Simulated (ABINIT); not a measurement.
# NbC (Niobocarbide) (Fm-3m) in ABINIT: settings compared, part 2 of 2

ABINIT 10.8.3 (patched build). The steps go on from the part before.

## Step 3: Single point, r2SCAN

The input, run.abi:

```
pp_dirpath "./"
pseudos "Nb.GGA_PBE-JTH.xml, C.GGA_PBE-JTH.xml"

acell 3.1601309158 3.1601309158 3.1601309158 Angstrom
rprim
     0.0000000000     0.7071067812     0.7071067812
     0.7071067812     0.0000000000     0.7071067812
     0.7071067812     0.7071067812     0.0000000000
ntypat 2
znucl 41 6
natom 2
typat 1 2
xred
     0.0000000000     0.0000000000     0.0000000000
     0.5000000000     0.5000000000     0.5000000000

ecut 24.0
pawecutdg 46.0

kptopt 1
ngkpt 4 4 4
nshiftk 1
shiftk 0.0 0.0 0.0

ixc -497498
usekden 1
pawxcdev 0

nband 13
occopt 3
tsmear 0.05 eV

nstep 100
tolvrs 1.0e-7

iomode 3
prtwf 0
prtden 0
prteig 0
prtebands 0
enunit 2
```

Potentials or basis: JTH PAW PBE v2.0.

Command:

```console
abinit run.abi > log 2>&1
```

run.abo:

```text
.Version 10.8.3 of ABINIT
 Symmetries : space group Fm -3 m (#225); Bravais cF (face-center cubic)
================================================================================
 Values of the parameters that define the memory need of the present run
     intxc =       0    ionmov =       0      iscf =      17    lmnmax =      18
     lnmax =       6     mgfft =      30  mpssoang =       3    mqgrid =    3001
     natom =       2  nloc_mem =       2    nspden =       1   nspinor =       1
    nsppol =       1      nsym =      48    n1xccc =       1    ntypat =       2
    occopt =       3   xclevel =       2
       mpw =         854          nfft =       27000          nkpt =           8
 PAW method is used; the additional fine FFT grid is defined by:
   mgfftf=        40    nfftf =     64000
================================================================================
================================================================================

--------------------------------------------------------------------------------
------------- Echo of variables that govern the present computation ------------
--------------------------------------------------------------------------------
 -outvars: echo values of preprocessed input variables --------
            acell      5.9717819529E+00  5.9717819529E+00  5.9717819529E+00 Bohr
              amu      9.29063800E+01  1.20110000E+01
             ecut      2.40000000E+01 Hartree
           enunit           2
              ixc     -497498
         kptrlatt        4    0    0      0    4    0      0    0    4
          kptrlen      2.38871278E+01
            natom           2
            nband          13
            ngfft          30      30      30
          ngfftdg          40      40      40
             nkpt           8
            nstep         100
             nsym          48
           ntypat           2
           occopt           3
        pawecutdg      4.60000000E+01 Hartree
         pawxcdev           0
           prtden           0
        prtebands           0
           prteig           0
          prtkden           1
            prtwf           0
            rprim      0.0000000000E+00  7.0710678120E-01  7.0710678120E-01
                       7.0710678120E-01  0.0000000000E+00  7.0710678120E-01
                       7.0710678120E-01  7.0710678120E-01  0.0000000000E+00
          spgroup         225
           tolvrs      1.00000000E-07
           tsmear      1.83746611E-03 Hartree
            typat      1  2
          usekden           1
[... 172 lines left out ...]
   1.39313    1.39313    1.39313    0.00009    0.00009
 prteigrs : prtvol=0 or 1, do not print more k-points.

 Fermi (or HOMO) energy (eV) =  14.84227   Average Vxc (eV)= -14.00558
 Eigenvalues (   eV  ) for nkpt=   8  k points:
 kpt#   1, nband= 13, wtk=  0.01563, kpt=  0.0000  0.0000  0.0000 (reduced coord)
 -42.77011  -17.72712  -17.72712  -17.72712    0.80537   13.70995   13.70995   13.70995
  14.80072   14.80072   14.80072   15.34550   15.34550
 prteigrs : prtvol=0 or 1, do not print more k-points.

--- !EnergyTerms
iteration_state     : {dtset: 1, }
comment             : Components of total free energy in Hartree
kinetic             :  1.64701717484750E+01
hartree             :  8.52452244874388E+00
xc                  : -8.54202539948250E+00
Ewald energy        : -5.69265248956898E+01
psp_core            :  2.26160662066675E+00
local_psp           : -4.00035605480506E+01
PAW spherical_terms :  2.89128239170388E+01
internal            : -4.93029861082984E+01
'-kT*entropy'       : -6.36442206077158E-04
total_energy        : -4.93036225505045E+01
total_energy_eV     : -1.34161991654784E+03
...

--- !EnergyTermsDC
iteration_state     : {dtset: 1, }
comment             : '"Double-counting" decomposition of free energy'
band_energy         : -4.09750315544261E+00
Ewald energy        : -5.69265248956898E+01
psp_core            :  2.26160662066675E+00
xc_dc               : -6.51892608375209E+00
PAW spherical_terms :  1.59783512377286E+01
internal            : -4.93029962764891E+01
'-kT*entropy'       : -6.36442206077158E-04
total_energy_dc     : -4.93036327186952E+01
total_energy_dc_eV  : -1.34162019323840E+03
...

--- !EnergyTermsWithPAWCore
iteration_state     : {dtset: 1, }
comment             : 'Components of total free energy, including PAW core contributions'
Total energy        : -3.85857710745216E+03
Total energy DC     : -3.85857711762035E+03
Total energy (eV)   : -1.04997232030781E+05
Total energy DC (eV): -1.04997232307471E+05
...

 Cartesian components of stress tensor (hartree/bohr^3)
  sigma(1 1)= -1.78177723E-04  sigma(3 2)=  0.00000000E+00
  sigma(2 2)= -1.78177723E-04  sigma(3 1)=  0.00000000E+00
  sigma(3 3)= -1.78177723E-04  sigma(2 1)=  0.00000000E+00

-Cartesian components of stress tensor (GPa)         [Pressure=  5.2422E+00 GPa]
- sigma(1 1)= -5.24216960E+00  sigma(3 2)=  0.00000000E+00
- sigma(2 2)= -5.24216960E+00  sigma(3 1)=  0.00000000E+00
- sigma(3 3)= -5.24216960E+00  sigma(2 1)=  0.00000000E+00

== END DATASET(S) ==============================================================
================================================================================

 -outvars: echo values of variables after computation  --------
            acell      5.9717819529E+00  5.9717819529E+00  5.9717819529E+00 Bohr
           etotal     -4.9303632719E+01
            fcart     -0.0000000000E+00 -0.0000000000E+00 -0.0000000000E+00
                      -0.0000000000E+00 -0.0000000000E+00 -0.0000000000E+00
            rprim      0.0000000000E+00  7.0710678120E-01  7.0710678120E-01
                       7.0710678120E-01  0.0000000000E+00  7.0710678120E-01
                       7.0710678120E-01  7.0710678120E-01  0.0000000000E+00
           strten     -1.7817772308E-04 -1.7817772308E-04 -1.7817772308E-04
                       0.0000000000E+00  0.0000000000E+00  0.0000000000E+00
           xangst      0.0000000000E+00  0.0000000000E+00  0.0000000000E+00
                       2.2345500000E+00  2.2345500000E+00  2.2345500000E+00
             xred      0.0000000000E+00  0.0000000000E+00  0.0000000000E+00
                       5.0000000000E-01  5.0000000000E-01  5.0000000000E-01
 Calculation completed.
```

What came out:

- Free energy: -1341.6202 eV
- Pressure: 5.2 GPa
- Band gap on the k mesh: none (metal or under the smearing width)
- Valence electrons inside the program's atomic spheres: Nb 10.12; C 2.46

Caveat: the k mesh is coarse (spacing up to 0.61 Å⁻¹), so the values aren't converged; totals of a meta-GGA on PAW files have another zero than those of a GGA; the PAW data sets were made with another functional, which shifts forces and pressure a little.

## Step 4: Single point, LDA

The input, run.abi:

```
# Pseudopotentials
pp_dirpath "./"
pseudos "Nb.LDA_PW-JTH.xml, C.LDA_PW-JTH.xml"

# Structure
acell 3*1.0 Angstrom
rprim
     0.0000000000     2.2345500000     2.2345500000
     2.2345500000     0.0000000000     2.2345500000
     2.2345500000     2.2345500000     0.0000000000
ntypat 2
znucl 41 6
natom 2
typat 1 2
xcart
     0.0000000000     0.0000000000     0.0000000000
     2.2345500000     2.2345500000     2.2345500000 Angstrom

# Plane-wave basis
ecut 20.0
pawecutdg 40.0

# k points
kptopt 1
ngkpt 8 8 8
nshiftk 1
shiftk 0.0 0.0 0.0

# Exchange and correlation
ixc 7

# Bands and occupations
nband 13
occopt 3
tsmear 0.00183747

# SCF cycle
nstep 100
tolvrs 1.0e-9

# Output
iomode 3
prtwf 0
prtden 0
prteig 0
prtebands 0
```

Potentials or basis: JTH PAW LDA v2.0.

Command:

```console
abinit run.abi > log 2>&1
```

Results (log left out):

```yaml
Free_energy: -1728.8157 eV
Pressure: -9.5 GPa
Band_gap_on_the_k_mesh: none (metal or under the smearing width)
Valence_electrons_inside_the_program's_atomic_spheres: Nb 10.17; C 2.43
```

Levels at points of the mesh, in eV from the Fermi level:
| k point | band 7 | band 8 | band 9 | band 10 | band 11 | band 12 |
| --- | --- | --- | --- | --- | --- | --- |
| (0.00, 0.00, 0.00) | -1.45 | -1.45 | -0.33 | -0.33 | -0.33 | 0.23 |
| (0.50, 0.00, 0.00) | -5.23 | -5.23 | 2.01 | 2.01 | 3.43 | 5.70 |
| (0.50, 0.50, 0.00) | -3.93 | -1.41 | -1.41 | 1.88 | 3.12 | 3.12 |

## Step 5: Summary

```tsv
level	potentials or basis	k mesh	cutoff (eV)	fine-grid cutoff	mesh quality	gap on the mesh (eV)	pressure (GPa)
r2SCAN	JTH PAW PBE v2.0	8 × 8 × 8	653	1251.72 eV	not flagged	none	3.9
r2SCAN	JTH PAW PBE v2.0	4 × 4 × 4	653	1251.72 eV	coarse	none	5.2
LDA	JTH PAW LDA v2.0	8 × 8 × 8	544	1088.46 eV	not flagged	none	-9.5
```

Alike in all rows: task single point; no spin polarisation; cell as given; smearing fermi-dirac 0.05 eV.

Caveats: some runs use coarse meshes; totals of a meta-GGA on PAW files have another zero than those of a GGA (some runs); the PAW data sets were made with another functional, which shifts forces and pressure a little (some runs).

Absolute energies hang on the potentials; compare differences alone.
